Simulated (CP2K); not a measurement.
Runs of CP2K 2026.2 on GaAs. It takes space group P6_3mc (No. 186, hexagonal). The conventional cell has a = 3.994 Å, b = 3.994 Å, c = 6.586 Å, α = 90.00°, β = 90.00°, γ = 120.00°. As (site symmetry 3m) has 4 Ga at 2.45 to 2.46 Å as nearest neighbours. Ga (site symmetry 3m) is surrounded by 4 As at 2.45 to 2.46 Å. Measurements of this composition are mostly on another form, of space group No. 216.

| level | cutoff of the non-local correlation (Ry) | gap on the mesh (eV) | pressure (GPa) | largest force (eV/Å) |
| --- | --- | --- | --- | --- |
| optB88-vdW | 300 | (a) | 3.7 | - |
| r2SCAN | - | (c) | 0.2 | 0.01 |
| vdW-DF2 | 300 | 0.35 | (b) | - |
| AM05 | - | 0.35 | 1.3 | 0.01 |
| PBEsol | - | 0.32 | 1.2 | 0.02 |
| PBE | - | 0.42 | 3.4 | 0.02 |
| LDA | - | 0.20 | 0.2 | 0.01 |

Alike in all rows: task single point; potentials or basis POTENTIAL_UZH As GTH-PBE-q5, Ga GTH-PBE-q13; TZVP-MOLOPT-PBE-GTH basis; no spin polarisation; cell as given; k mesh 8 × 8 × 4; smearing fermi-dirac 0.05 eV.

Task: Estimate the missing entries.

Result: (a) 0.31; (b) 8.2; (c) 0.58.

Caveats: the basis of atomic orbitals isn't converged, which shifts pressures, moduli and gaps; the potentials were made for another functional, which shifts forces and pressure (some runs); the forces don't sum to zero, a sign of grid noise (some runs).

A k mesh can miss the band edges, and the runs leave out spin-orbit coupling on As, Ga.

Wall time of the runs with 4 atoms in the input: LDA single point, 46 s; PBEsol single point, 47 s; AM05 single point, 52 s; PBE single point, 56 s; optB88-vdW single point, 59 s; vdW-DF2 single point, 60 s; r2SCAN single point, 2.2 min. They ran on one thread of Arm Neoverse V2. The times give a sense of scale, and aren't a controlled comparison. The hosts were shared with other jobs, which can slow a run.
